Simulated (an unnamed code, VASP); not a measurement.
## One calculation of GaN, two programs

The input INCAR:

```
SYSTEM = GaN
ALGO     = Fast           ! electronic algorithm
EDIFF    = 1E-6           ! SCF threshold, eV
ENCUT    = 520            ! plane-wave cutoff, eV
GGA      = CA             ! functional
ISIF     = 2              ! what is computed and relaxed
ISMEAR   = 0              ! smearing method
LASPH    = .True.         ! aspherical terms in the spheres
LCHARG   = .False.        ! write CHGCAR
LREAL    = .False.        ! projectors in reciprocal space
LWAVE    = .False.        ! write WAVECAR
NBANDS   = 16             ! bands
NELM     = 100            ! most SCF steps
PREC     = Accurate       ! precision mode
SIGMA    = 0.05           ! smearing width, eV
```

The input KPOINTS:

```
k-points
0
Gamma
  10 10 10
  0 0 0
```

File POSCAR:

```
GaN
1.0
    0.0000000000      2.2535006075      2.2535006075
    2.2535006075      0.0000000000      2.2535006075
    2.2535006075      2.2535006075      0.0000000000
Ga N
1 1
Direct
    0.0000000000      0.0000000000      0.0000000000
    0.7500000000      0.6501553409      0.7500000000
```

Input for the unnamed code:

```yaml
crystal:
  lattice:
    - [0.0, 2.2535006075, 2.2535006075]
    - [2.2535006075, 0.0, 2.2535006075]
    - [2.2535006075, 2.2535006075, 0.0]
  atoms:
    - { symbol: Ga, position: [0.0, 0.0, 0.0] }
    - { symbol: "N", position: [0.75, 0.6501553409, 0.75] }
basis:
  ecutwfc: 420
kpoints:
  mp_grid: { grid: [10, 10, 10] }
hamiltonian:
  xc: lda
scf:
  occupations: { method: gaussian, width: 0.05 }
output:
  forces: true
  stress: true
  eigenvalues: true
```

Alike in both runs: task single point; functional LDA; k mesh 10 × 10 × 10; occupations gaussian, width 0.05 eV; no spin polarisation.

```csv
,VASP,unnamed code
version,VASP 6.6.1,unnamed code
potentials or method,"VASP PAW LDA potentials, release 64 (Ga_d, N)","scalar-relativistic, plane waves, PAW"
plane-wave cutoff (eV),520,420
valence electrons in the cell,18,18
```

VASP gave:

- gap on the k mesh at the Fermi level (eV): 1.45
- least direct gap on the mesh (eV): 1.45
- pressure (GPa): 5.1
- largest component of the traceless stress (GPa): 15.31
- rms of the force components (eV/Å): 3.063

Q: Which values does the unnamed code return?

A: gap on the k mesh at the Fermi level (eV): 1.43; least direct gap on the mesh (eV): 1.43; pressure (GPa): 4.2; largest component of the traceless stress (GPa): 14.78; rms of the force components (eV/Å): 3.024.

Atom by atom the forces differ by 0.039 eV/Å (rms over components).

Caveats: forces of over 1 eV/Å show positions far from the minimum, so gaps and moduli don't describe the material at rest.

Run times:

|  | unnamed code | VASP |
| --- | --- | --- |
| wall time | 14 s | not given |
| run on | 1 thread | 1 core |
| processor | not recorded | Intel Xeon 6975P-C (Granite Rapids) |
| launch command | `dft run input.yaml --threads 1 --pin off --max-ram 1228MiB --backend cpu --events-out ev --progress --plain --runs-dir out` | `mpirun -np 1 vasp_std > vasp.out` |

Each run was timed once on a shared host, so it is rough. A run may also have computed things that aren't shown. The unnamed code was a development build.
